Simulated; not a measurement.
## H₂SO₄: S-33 NMR of the central transition

Cell: a computed structure from the Materials Project (it need not be an observed phase), taken as it stands.

```cif
data_H2SO4
_symmetry_space_group_name_H-M 'C2/c'
_symmetry_Int_Tables_number 15
_cell_length_a 8.1026
_cell_length_b 4.6449
_cell_length_c 8.5322
_cell_angle_alpha 90.000
_cell_angle_beta 111.760
_cell_angle_gamma 90.000
loop_
_atom_site_label
_atom_site_type_symbol
_atom_site_symmetry_multiplicity
_atom_site_Wyckoff_symbol
_atom_site_fract_x
_atom_site_fract_y
_atom_site_fract_z
H H 8 f 0.3671 0.1515 0.8649
S S 4 e 0.5000 0.4277 0.7500
O7 O 8 f 0.4899 0.2274 0.8897
O11 O 8 f 0.1605 0.0876 0.8236
```

One atom of each set is listed; the run and its k-mesh use a cell of 14 atoms with edges of 4.67, 4.67, 8.53 Å.

Level of theory: DFT, r2SCAN, plane waves and PAW, scalar-relativistic, 500 eV cutoff, Γ-centred 5×5×3 k-points, Fermi–Dirac smearing 0.02 eV.

S-33 has I = 3/2 and Q = -69.40 mb (Pyykkö 2018); at 7.05 T its Larmor frequency is ν₀ = 23.1 MHz. Only the quadrupole interaction is simulated: positions count from each site's isotropic chemical shift, and shift anisotropy, dipolar and J coupling are left out.

Problem. What does the S-33 spectrum (static powder) show for each site?

Solution. 

```csv
site,first shell,C_Q (MHz),η,P_Q (MHz),δ_QIS (ppm),breadth (kHz)
S,4 O at 1.43–1.54 Å,8.88,0.64,9.47,-4217,705
```

δ_QIS = −(ν_Q²/30ν₀²)[I(I+1) − 3/4](1 + η²/3) × 10⁶ ppm with ν_Q = 3|C_Q|/[2I(2I−1)]; it falls as 1/B₀² in ppm, and the breadth as 1/B₀ in kHz.

With ν_Q/ν₀ up to 0.19, terms beyond second order are no longer negligible.

The largest force is 0.4 eV/Å, so the atoms aren't at the calculated equilibrium and relaxing them would move these values.

Hardware: 1 thread of Arm Neoverse V2 (aarch64; 8 cores open to the job, memory cap 2.5 GiB, no GPU), a shared host with a load of 0.3 a core. Wall time 24 s, CPU time 24 s, peak memory 0.8 GiB.
